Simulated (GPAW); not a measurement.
# NiO (Fm-3m) in GPAW: further runs, part 2 of 3

GPAW 26.7.0. The steps go on from the part before.

## 3. Equation of state, revTPSS+D3, collinear spin, ferromagnetic start

Input file run.py:

```python
import spglib
from ase import Atoms
from ase.calculators.mixing import SumCalculator
from ase.eos import EquationOfState
from ase.io import Trajectory, read
from ase.units import GPa
from dftd3.ase import DFTD3
from gpaw import GPAW, PW

atoms = read('NiO.cif')
cell, positions, numbers = spglib.find_primitive(
    (atoms.cell[:], atoms.get_scaled_positions(), atoms.numbers), symprec=1e-4)
atoms = Atoms(numbers, cell=cell, scaled_positions=positions, pbc=True)
atoms.set_initial_magnetic_moments([1.0, 0.0])

traj = Trajectory('eos.traj', 'w')
volumes, energies = [], []
for x in [0.94, 0.96, 0.98, 1.0, 1.02, 1.04, 1.06]:
    a = atoms.copy()
    a.set_cell(atoms.cell * x**(1 / 3), scale_atoms=True)
    calc = GPAW(mode=PW(800),
                xc='MGGA_X_REVTPSS+MGGA_C_REVTPSS',
                kpts={'size': (8, 8, 8), 'gamma': True},
                occupations={'name': 'fermi-dirac', 'width': 0.05},
                nbands=22,
                convergence={'density': 1e-05, 'energy': 1e-05},
                eigensolver='davidson',
                maxiter=150,
                txt=f'eos-{x:.2f}.txt')
    a.calc = SumCalculator([calc, DFTD3(method='revtpss', damping='d3zero')])
    energies.append(a.get_potential_energy())
    volumes.append(a.get_volume())
    p = -a.get_stress()[:3].mean() / GPa
    calc.write(f'eos-{x:.2f}.gpw')
    traj.write(a)
    print(f'{x:.2f} {volumes[-1]:10.4f} A^3 {energies[-1]:14.6f} eV {p:9.3f} GPa', flush=True)

v0, e0, B = EquationOfState(volumes, energies, eos='birchmurnaghan').fit()
print(f'V0 = {v0:.4f} A^3, E0 = {e0:.6f} eV, B0 = {B / GPa:.2f} GPa')
```

Input file NiO.cif:

```cif
data_NiO
_cell_length_a 4.17180328
_cell_length_b 4.17180328
_cell_length_c 4.17180328
_cell_angle_alpha 90.00000000
_cell_angle_beta 90.00000000
_cell_angle_gamma 90.00000000
_space_group_name_H-M_alt 'Fm-3m'
_space_group_name_Hall '-F 4 2 3'
_space_group_IT_number 225
loop_
_space_group_symop_operation_xyz
'x,y,z'
'-x,-y,-z'
'-y,x,z'
'y,-x,-z'
'-x,-y,z'
'x,y,-z'
'y,-x,z'
'-y,x,-z'
'x,-y,-z'
'-x,y,z'
'-y,-x,-z'
'y,x,z'
'-x,y,-z'
'x,-y,z'
'y,x,-z'
'-y,-x,z'
'z,x,y'
'-z,-x,-y'
'z,-y,x'
'-z,y,-x'
'z,-x,-y'
'-z,x,y'
'z,y,-x'
'-z,-y,x'
'-z,x,-y'
'z,-x,y'
'-z,-y,-x'
'z,y,x'
'-z,-x,y'
'z,x,-y'
'-z,y,x'
'z,-y,-x'
'y,z,x'
'-y,-z,-x'
'x,z,-y'
'-x,-z,y'
'-y,z,-x'
'y,-z,x'
'-x,z,y'
'x,-z,-y'
'-y,-z,x'
'y,z,-x'
'-x,-z,-y'
'x,z,y'
'y,-z,-x'
'-y,z,x'
'x,-z,y'
'-x,z,-y'
'x,y+1/2,z+1/2'
'-x,-y+1/2,-z+1/2'
'-y,x+1/2,z+1/2'
'y,-x+1/2,-z+1/2'
[... 63 lines left out ...]
'-z+1/2,y,-x+1/2'
'z+1/2,-x,-y+1/2'
'-z+1/2,x,y+1/2'
'z+1/2,y,-x+1/2'
'-z+1/2,-y,x+1/2'
'-z+1/2,x,-y+1/2'
'z+1/2,-x,y+1/2'
'-z+1/2,-y,-x+1/2'
'z+1/2,y,x+1/2'
'-z+1/2,-x,y+1/2'
'z+1/2,x,-y+1/2'
'-z+1/2,y,x+1/2'
'z+1/2,-y,-x+1/2'
'y+1/2,z,x+1/2'
'-y+1/2,-z,-x+1/2'
'x+1/2,z,-y+1/2'
'-x+1/2,-z,y+1/2'
'-y+1/2,z,-x+1/2'
'y+1/2,-z,x+1/2'
'-x+1/2,z,y+1/2'
'x+1/2,-z,-y+1/2'
'-y+1/2,-z,x+1/2'
'y+1/2,z,-x+1/2'
'-x+1/2,-z,-y+1/2'
'x+1/2,z,y+1/2'
'y+1/2,-z,-x+1/2'
'-y+1/2,z,x+1/2'
'x+1/2,-z,y+1/2'
'-x+1/2,z,-y+1/2'
'x+1/2,y+1/2,z'
'-x+1/2,-y+1/2,-z'
'-y+1/2,x+1/2,z'
'y+1/2,-x+1/2,-z'
'-x+1/2,-y+1/2,z'
'x+1/2,y+1/2,-z'
'y+1/2,-x+1/2,z'
'-y+1/2,x+1/2,-z'
'x+1/2,-y+1/2,-z'
'-x+1/2,y+1/2,z'
'-y+1/2,-x+1/2,-z'
'y+1/2,x+1/2,z'
'-x+1/2,y+1/2,-z'
'x+1/2,-y+1/2,z'
'y+1/2,x+1/2,-z'
'-y+1/2,-x+1/2,z'
'z+1/2,x+1/2,y'
'-z+1/2,-x+1/2,-y'
'z+1/2,-y+1/2,x'
'-z+1/2,y+1/2,-x'
'z+1/2,-x+1/2,-y'
'-z+1/2,x+1/2,y'
'z+1/2,y+1/2,-x'
'-z+1/2,-y+1/2,x'
'-z+1/2,x+1/2,-y'
'z+1/2,-x+1/2,y'
'-z+1/2,-y+1/2,-x'
'z+1/2,y+1/2,x'
'-z+1/2,-x+1/2,y'
'z+1/2,x+1/2,-y'
'-z+1/2,y+1/2,x'
'z+1/2,-y+1/2,-x'
'y+1/2,z+1/2,x'
'-y+1/2,-z+1/2,-x'
'x+1/2,z+1/2,-y'
'-x+1/2,-z+1/2,y'
'-y+1/2,z+1/2,-x'
'y+1/2,-z+1/2,x'
'-x+1/2,z+1/2,y'
'x+1/2,-z+1/2,-y'
'-y+1/2,-z+1/2,x'
'y+1/2,z+1/2,-x'
'-x+1/2,-z+1/2,-y'
'x+1/2,z+1/2,y'
'y+1/2,-z+1/2,-x'
'-y+1/2,z+1/2,x'
'x+1/2,-z+1/2,y'
'-x+1/2,z+1/2,-y'
loop_
_atom_site_label
_atom_site_type_symbol
_atom_site_symmetry_multiplicity
_atom_site_Wyckoff_symbol
_atom_site_fract_x
_atom_site_fract_y
_atom_site_fract_z
_atom_site_occupancy
Ni1 Ni 4 a 0.0000000000 0.0000000000 0.0000000000 1
O1 O 4 b 0.5000000000 0.0000000000 0.0000000000 1
```

Potentials or basis: GPAW PAW data sets (gpaw-data 1.2.1), pw.

Run with:

```console
> OMP_NUM_THREADS=1 python run.py
```

The program printed:

```text
__  _  _
 | _ |_)|_||  |
 |__||  | ||/\| - 26.7.0

Input parameters:
  mode=PW(ecut=800.0),
  convergence={'density': 1e-05, 'energy': 1e-05},
  eigensolver=Davidson(niter=2),
  kpts=MonkhorstPack(size=(8, 8, 8), gamma=True),
  maxiter=150,
  nbands=22,
  occupations=Occupations(name='fermi-dirac', width=0.05),
  xc=XC(name='MGGA_X_REVTPSS+MGGA_C_REVTPSS')

Diagonalizing LCAO Hamiltonian
Converting LCAO to pw mode

              O

       Ni

Atoms  # Å, Bohr magnetons
|   | symbol |        x |        y |        z |    initial magnetic moments |
|---|--------|----------|----------|----------|-----------------------------|
| 0 |     Ni | 0.000000 | 0.000000 | 0.000000 | ( 0.0000,  0.0000,  1.0000) |
| 1 |      O | 2.043320 | 2.043320 | 2.043320 | ( 0.0000,  0.0000,  0.0000) |

Unit cell  # Å
| periodic |        x |        y |        z |  lengths |    angles |
|----------|----------|----------|----------|----------|-----------|
|      yes | 0.000000 | 2.043320 | 2.043320 | 2.889691 | 60.000000 |
|      yes | 2.043320 | 0.000000 | 2.043320 | 2.889691 | 60.000000 |
|      yes | 2.043320 | 2.043320 | 0.000000 | 2.889691 | 60.000000 |

Number of symmetries: 48
Symmetry operations  # r_c * U_cc + t_c -> r_c
|    | kind |            matrix            |
|----|------|------------------------------|
|  0 |  σ   |  1, 0, 0,  1, 0,-1,  1,-1, 0 |
|  1 |  C2  |  1, 0, 0,  1,-1, 0,  1, 0,-1 |
|  2 |  E   |  1, 0, 0,  0, 1, 0,  0, 0, 1 |
|  3 |  σ   |  1, 0, 0,  0, 0, 1,  0, 1, 0 |
|  4 |  C4  |  1, 0,-1,  1, 0, 0,  1,-1, 0 |
|  5 |  S6  |  1, 0,-1,  1,-1, 0,  1, 0, 0 |
|  6 |  σ   |  1, 0,-1,  0, 1,-1,  0, 0,-1 |
|  7 |  C3  |  1, 0,-1,  0, 0,-1,  0, 1,-1 |
|  8 |  S6  |  1,-1, 0,  1, 0, 0,  1, 0,-1 |
|  9 |  C4  |  1,-1, 0,  1, 0,-1,  1, 0, 0 |
| 10 |  C3  |  1,-1, 0,  0,-1, 1,  0,-1, 0 |
| 11 |  σ   |  1,-1, 0,  0,-1, 0,  0,-1, 1 |
| 12 |  σ   |  0, 1, 0,  1, 0, 0,  0, 0, 1 |
| 13 |  C4  |  0, 1, 0,  0, 1,-1, -1, 1, 0 |
| 14 |  C3  |  0, 1, 0,  0, 0, 1,  1, 0, 0 |
| 15 |  S6  |  0, 1, 0, -1, 1, 0,  0, 1,-1 |
| 16 |  C2  |  0, 1,-1,  1, 0,-1,  0, 0,-1 |
| 17 |  σ   |  0, 1,-1,  0, 1, 0, -1, 1, 0 |
| 18 |  S4  |  0, 1,-1,  0, 0,-1,  1, 0,-1 |
| 19 |  C4  |  0, 1,-1, -1, 1, 0,  0, 1, 0 |
| 20 |  C3  |  0, 0, 1,  1, 0, 0,  0, 1, 0 |
| 21 |  σ   |  0, 0, 1,  0, 1, 0,  1, 0, 0 |
| 22 |  S6  |  0, 0, 1,  0,-1, 1, -1, 0, 1 |
| 23 |  C4  |  0, 0, 1, -1, 0, 1,  0,-1, 1 |
| 24 |  S4  |  0, 0,-1,  1, 0,-1,  0, 1,-1 |
| 25 |  C3  |  0, 0,-1,  0, 1,-1,  1, 0,-1 |
| 26 |  C2  |  0, 0,-1,  0,-1, 0, -1, 0, 0 |
| 27 |  S6  |  0, 0,-1, -1, 0, 0,  0,-1, 0 |
| 28 |  S4  |  0,-1, 1,  1,-1, 0,  0,-1, 0 |
| 29 |  C4  |  0,-1, 1,  0, 0, 1, -1, 0, 1 |
| 30 |  C2  |  0,-1, 1,  0,-1, 0,  1,-1, 0 |
| 31 |  σ   |  0,-1, 1, -1, 0, 1,  0, 0, 1 |
| 32 |  C3  |  0,-1, 0,  1,-1, 0,  0,-1, 1 |
| 33 |  S6  |  0,-1, 0,  0, 0,-1, -1, 0, 0 |
| 34 |  S4  |  0,-1, 0,  0,-1, 1,  1,-1, 0 |
| 35 |  C2  |  0,-1, 0, -1, 0, 0,  0, 0,-1 |
| 36 |  C2  | -1, 1, 0,  0, 1, 0,  0, 1,-1 |
| 37 |  S6  | -1, 1, 0,  0, 1,-1,  0, 1, 0 |
| 38 |  S4  | -1, 1, 0, -1, 0, 1, -1, 0, 0 |
| 39 |  C3  | -1, 1, 0, -1, 0, 0, -1, 0, 1 |
| 40 |  S6  | -1, 0, 1,  0, 0, 1,  0,-1, 1 |
| 41 |  C2  | -1, 0, 1,  0,-1, 1,  0, 0, 1 |
| 42 |  C3  | -1, 0, 1, -1, 1, 0, -1, 0, 0 |
| 43 |  S4  | -1, 0, 1, -1, 0, 0, -1, 1, 0 |
| 44 |  C2  | -1, 0, 0,  0, 0,-1,  0,-1, 0 |
| 45 |  i   | -1, 0, 0,  0,-1, 0,  0, 0,-1 |
| 46 |  σ   | -1, 0, 0, -1, 1, 0, -1, 0, 1 |
| 47 |  C2  | -1, 0, 0, -1, 0, 1, -1, 1, 0 |

BZ-sampling:
  Number of BZ points: 512
  Number of IBZ points: 29

  Monkhorst-Pack size: [8, 8, 8]
  Monkhorst-Pack shift: [0.0625, 0.0625, 0.0625]

K-points  # in reciprocal-cell coordinates
|     |                                coordinates |     weight |
|-----|--------------------------------------------|------------|
|   0 | (  0.00000000,   0.00000000,   0.00000000) | 0.00195312 |
|   1 | (  0.12500000,   0.12500000,   0.00000000) | 0.01171875 |
|   2 | (  0.12500000,   0.12500000,   0.12500000) | 0.01562500 |
|   3 | (  0.25000000,   0.12500000,   0.12500000) | 0.02343750 |
|   4 | (  0.25000000,   0.25000000,   0.00000000) | 0.01171875 |
|   5 | (  0.25000000,   0.25000000,   0.12500000) | 0.04687500 |
|   6 | (  0.25000000,   0.25000000,   0.25000000) | 0.01562500 |
|   7 | (  0.37500000,   0.25000000,  -0.37500000) | 0.04687500 |
|   8 | (  0.37500000,   0.25000000,   0.12500000) | 0.04687500 |
|   9 | (  0.37500000,   0.25000000,   0.25000000) | 0.04687500 |
| ... |                                            |            |
|  28 | (  0.50000000,   0.50000000,   0.50000000) | 0.00781250 |

Plane wave coefficients: 893
Cutoff: 800.0 eV

Spin-components: 2 (collinear spins)
Bands:           22
Projectors:      11
Spin-degeneracy: 1
Datatype:        complex128

Parallelization:
  kpt:    1
  domain: 1
  band:   1

Density:
  Valence electrons: 22.0
  Components: 2
  Grid points: [20 20 20]
  Charge: 0.0  # |e|

Potential:
  Grid points: [20 20 20]

species:
  Ni:
    name:    Nickel
    Z:       28.0
    valence: 16
    core:    12
    charge:  0.0  # [|e|]
    compensation charges:
      type: gauss
      rc: 0.36  # [Å]
      lmax: 2
    cutoffs:
      filter: 2.14  # [Å]
      core: 1.98  # [Å]
    projectors
    | kind |    occ | energy [eV] | rcut [Å] |
    |------|--------|-------------|----------|
    |   4s |  2.000 |      -5.642 |    1.164 |
    |   3p |  6.000 |     -71.394 |    1.207 |
    |   4p |  0.000 |      -1.226 |    1.207 |
    |   3d |  8.000 |      -8.875 |    1.138 |
    |    s |        |      21.570 |    1.164 |
    |    d |        |      18.337 |    1.138 |

    Using partial waves for Ni as LCAO basis

  O:
    name:    Oxygen
    Z:       8.0
    valence: 6
    core:    2
    charge:  0.0  # [|e|]
    compensation charges:
      type: gauss
      rc: 0.21  # [Å]
      lmax: 2
    cutoffs:
      filter: 1.17  # [Å]
      core: 0.83  # [Å]
    projectors
    | kind |    occ | energy [eV] | rcut [Å] |
    |------|--------|-------------|----------|
    |   2s |  2.000 |     -23.961 |    0.688 |
    |   2p |  4.000 |      -9.029 |    0.598 |
    |    s |        |       3.251 |    0.688 |
    |    p |        |      18.182 |    0.598 |
    |    d |        |       0.000 |    0.619 |

    Using partial waves for O as LCAO basis

Reference energy: -43408.850748  # eV

eigensolver:
  Davidson
  Converge bands: occupied
  niter=2

density mixing:
  MSR1-Mixer
  Pratt-step length: 0.05
  Maximum mixing coefficient: 0.75
  Old densities: 10
  SVD Regularization: 0.005
  Good broyden scale: 1.0
  Trust region scale: 1.0
  Backstep threshold: 4.0
  History deletion threshold: 6.0
  Fourier metric: weight=20.0, sigma=0.015

occupation numbers:
  Fermi-Dirac:
    width: 0.0500  # eV

poisson solver:
  ecut: 6400.0  # eV

xc functional:
  name: MGGA_X_REVTPSS+MGGA_C_REVTPSS with 2 nearest neighbor stencil

convergence criteria:
- Maximum integral of absolute [dens]ity change: 1e-05 electrons / valence electron
- Maximum [total energy] change in last 3 cyles: 1e-05 eV / valence electron
- Maximum integral of absolute [eigenst]ate change: 4e-08 eV^2 / valence electron
maximum number of iterations: 150

SCF iterations
|iter     | |      energy | eigst |  dens |  magmom |
|---------|-|-------------|-------|-------|---------|
|iter:   1| |  153.534190 | +3.42 |       |  +1.0004|
|iter:   2| |   41.759005 | +1.47 | -0.47 |  +0.9654|
|iter:   3| |   -7.516353 | +1.37 | -0.60 |  +0.8360|
|iter:   4| |  -16.077451 | +0.16 | -0.77 |  +0.8908|
|iter:   5| |  -15.085888 | -1.44 | -0.75 |  +0.9126|
|iter:   6| |  -10.946762 | -1.77 | -0.78 |  +1.0327|
|iter:   7| |  -12.016832 | -2.92 | -1.10 |  +0.9927|
|iter:   8| |  -11.832954 | -3.06 | -0.98 |  +1.0241|
|iter:   9| |  -10.498566 | -1.97 | -0.98 |  +1.1708|
|iter:  10| |  -10.753066 | -3.17 | -1.40 |  +1.2561|
|iter:  11| |  -11.487158 | -2.38 | -1.26 |  +1.2288|
|iter:  12| |  -10.623409 | -1.82 | -1.05 |  +1.5187|
|iter:  13| |  -10.734460 | -2.62 | -1.58 |  +1.7363|
|iter:  14| |  -10.619634 | -2.53 | -1.53 |  +1.9377|
|iter:  15| |  -10.629281 | -4.30 | -2.32 |  +1.8823|
|iter:  16| |  -10.629570 | -5.58 | -2.74 |  +1.8837|
|iter:  17| |  -10.629637 | -5.89 | -3.05 |  +1.8902|
|iter:  18| |  -10.629637c| -7.15 | -3.34 |  +1.8877|
|iter:  19| |  -10.629633c| -7.25 | -3.59 |  +1.8853|
|iter:  20| |  -10.629634c| -8.26c| -4.48 |  +1.8849|
|iter:  21| |  -10.629634c| -9.45c| -5.17c|  +1.8849|

Converged in 21 steps
Energy contributions relative to reference atoms: (reference = -43408.850748)

Energy contributions:
  Kinetic:          27.419809
  Coulomb:         -22.433978
  Zero:              0.272759
  External:          0.000000
  Xc:              -15.886015
  Entropy:          -0.004419
  Spinorbit:         0.000000
  ----------------------------
  Free energy:     -10.631843
  Extrapolated:    -10.629634

dipole moment: (-8.270375, -8.270375, -8.270375)  # |e|*Ang

Total magnetic moment: (0.000000, 0.000000, 1.884888)

Local magnetic moments
|        x |        y |        z |
|----------|----------|----------|
| 0.000000 | 0.000000 | 1.574435 |  # Ni   0
| 0.000000 | 0.000000 | 0.218711 |  # O    1

Fermi level: 9.250
Eigenvalues  # (at kpt = [0.000, 0.000, 0.000])
| band index |      eig [eV] | occ [0-1] |      eig [eV] | occ [0-1] |
|------------|---------------|-----------|---------------|-----------|
|          0 |       -56.689 |     1.000 |       -54.666 |     1.000 |
|        ... |               |           |               |           |
|          4 |         5.504 |     1.000 |         6.236 |     1.000 |
|          5 |         5.504 |     1.000 |         6.236 |     1.000 |
|          6 |         5.668 |     1.000 |         6.236 |     1.000 |
|          7 |         5.668 |     1.000 |         6.821 |     1.000 |
|          8 |         5.668 |     1.000 |         6.821 |     1.000 |
|          9 |         5.978 |     1.000 |         6.821 |     1.000 |
[... 8 lines left out ...]
|         18 |        32.338 |     0.000 |        32.923 |     0.000 |
|         19 |        32.338 |     0.000 |        32.923 |     0.000 |
|        ... |               |           |               |           |
|         21 |        35.552 |     0.000 |        36.445 |     0.000 |

No gap
No difference between direct/indirect transitions

Stress tensor  # eV/Ang^3
|         x |         y |         z |
|-----------|-----------|-----------|
| -0.148674 |  0.000000 |  0.000000 |
|  0.000000 | -0.148674 | -0.000000 |
|  0.000000 | -0.000000 | -0.148674 |

# Writing to eos-0.94.gpw (mode='')
```

Results:

| Quantity | Value |
| --- | --- |
| Equilibrium volume | 9.20 Å³/atom (rough: see the caveat) |
| Bulk modulus | 240 GPa (rough) |

Energy against volume, from the lowest point:
```csv
volume (Å³/atom),energy (meV/atom)
8.531,40.87
8.713,21.18
8.894,7.89
9.076,0.99
9.257,0.00
9.439,4.20
9.620,12.91
```

Caveat: the PAW data sets were made with another functional, which shifts forces and pressure a little.

(Part 2 of 3 ends here.)
